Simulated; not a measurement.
# IF7: the band gap up the ladder of functionals

The task here is to estimate one member of a computed series from the others.

The runs shown are made with an electronic-structure code. PAW datasets, plane waves. No spin polarisation and no zero-point or thermal motion.

**Starting point**

The cell was relaxed beforehand with r2SCAN+rVV10.

It is orthorhombic, Aea2 (No. 41); a = 8.795 Å, b = 8.452 Å, c = 5.930 Å in the conventional setting, 13.77 Å³ an atom. Near I stand 7 F at 1.82–1.88 Å; near F stand 1 I at 1.87 Å; near F stand 1 I at 1.88 Å; near F stand 1 I at 1.82 Å.

Coordinates:

```cif
data_structure
_symmetry_space_group_name_H-M 'P 1'
_symmetry_Int_Tables_number 1
_cell_length_a 8.7945
_cell_length_b 5.1623
_cell_length_c 5.1623
_cell_angle_alpha 109.891
_cell_angle_beta 90.000
_cell_angle_gamma 90.000
_cell_volume 220.39
loop_
_atom_site_label
_atom_site_type_symbol
_atom_site_fract_x
_atom_site_fract_y
_atom_site_fract_z
_atom_site_occupancy
I1 I 0.00000 0.36719 0.36719 1
I2 I 0.50000 0.86719 0.86719 1
F1 F 0.10432 0.09401 0.45907 1
F2 F 0.60047 0.20224 0.04228 1
F3 F 0.89953 0.70224 0.54228 1
F4 F 0.66764 0.72937 0.98210 1
F5 F 0.33236 0.98210 0.72937 1
F6 F 0.16764 0.48210 0.22937 1
F7 F 0.83236 0.22937 0.48210 1
F8 F 0.60432 0.95907 0.59401 1
F9 F 0.00000 0.05194 0.05194 1
F10 F 0.10047 0.54228 0.70224 1
F11 F 0.50000 0.55194 0.55194 1
F12 F 0.39568 0.59401 0.95907 1
F13 F 0.89568 0.45907 0.09401 1
F14 F 0.39953 0.04228 0.20224 1
```

Set-up of the first run:

Contents of input.yaml:

```yaml
crystal:
  lattice:
    - [8.7945390245, 0.0, 0.0]
    - [0.0, 4.2258782633, 2.9649943406]
    - [0.0, -4.2258782633, 2.9649943406]
  atoms:
    - { symbol: I, position: [0.0, 0.3671928422, 0.3671928422] }
    - { symbol: I, position: [0.5, 0.8671928422, 0.8671928422] }
    - { symbol: F, position: [0.104320258, 0.0940055092, 0.4590684966] }
    - { symbol: F, position: [0.6004710092, 0.2022375464, 0.042283145] }
    - { symbol: F, position: [0.8995289908, 0.7022375464, 0.542283145] }
    - { symbol: F, position: [0.6676413784, 0.7293724484, -0.0179033303] }
    - { symbol: F, position: [0.3323586216, -0.0179033303, 0.7293724484] }
    - { symbol: F, position: [0.1676413784, 0.4820966697, 0.2293724484] }
    - { symbol: F, position: [0.8323586216, 0.2293724484, 0.4820966697] }
    - { symbol: F, position: [0.604320258, 0.9590684966, 0.5940055092] }
    - { symbol: F, position: [0.0, 0.0519423424, 0.0519423424] }
    - { symbol: F, position: [0.1004710092, 0.542283145, 0.7022375464] }
    - { symbol: F, position: [0.5, 0.5519423424, 0.5519423424] }
    - { symbol: F, position: [0.395679742, 0.5940055092, 0.9590684966] }
    - { symbol: F, position: [0.895679742, 0.4590684966, 0.0940055092] }
    - { symbol: F, position: [0.3995289908, 0.042283145, 0.2022375464] }
kpoints:
  mp_grid: { grid: [4, 6, 6] }
  band_path:
    path:
      - [[0.0, 0.0, 0.0], [0.0, 0.5, -0.5], [0.0, 0.6269295518048, -0.3730704481952]]
      - [[0.0, 0.3730704481952, 0.3730704481952], [0.0, 0.0, 0.0], [0.5, 0.0, 0.0], [0.5, 0.3730704481952, 0.3730704481952]]
      - [[0.5, 0.6269295518048, -0.3730704481952], [0.5, 0.5, -0.5], [0.0, 0.5, -0.5]]
      - [[0.0, 0.0, 0.0], [0.0, 0.5, -2.816674184108e-17], [0.5, 0.5, -2.816674184108e-17], [0.5, 0.0, 0.0], [0.5, 0.5, -0.5]]
    npoints: 10
hamiltonian:
  xc: pbe
scf:
  occupations: { method: fermi_dirac, width: 0.02 }
  n_extra_bands: 8
output:
  forces: true
  stress: true
  eigenvalues: true
  write_density: true
  write_potential: true
  elf: true
  volumetric_format: npy
```

Among the steps run: PBE bands along the symmetry lines; r2SCAN at the same geometry; HSE06; PBE+SOC; PBE0.

One table of the session follows, with a row left open; its other results are not shown here.

```
  level  gap (eV)
    PBE      2.02
 r2SCAN      2.69
  HSE06      4.24
PBE+SOC      2.03
   PBE0         ?
```

Q: Estimate the row for PBE0 from the others.

The run gave: gap (eV): 5.02. In the column «gap (eV)» it is the highest.

Meshes: PBE 4×6×6, r2SCAN 4×6×6, HSE06 2×4×4, PBE+SOC 4×6×6, PBE0 2×4×4

In words: PBE gives the least gap, 2.02 eV, and PBE0 the largest, 5.02 eV. PBE reaches 48 % of the HSE06 value, and r2SCAN 63 %. PBE0 lies 0.79 eV above HSE06, which differs from it by screening the long-range exchange.

To keep in mind: Warnings in the runs' records: stress scf threshold loose, stress exchange threshold loose.

Timing: 5 timed runs behind this (inputs of 16 atoms) needed 10 s to 2.4 min of wall time each (median 78 s), on one NVIDIA H100 GPU, with one thread of AMD EPYC 7R13 (Zen 3). Of these: r2SCAN single point, 10 s; PBE band structure, 78 s; PBE0 single point, 2.1 min; HSE06 single point, 2.4 min. Each time covers all that its run computed. The hosts were shared, and the program was a development build.
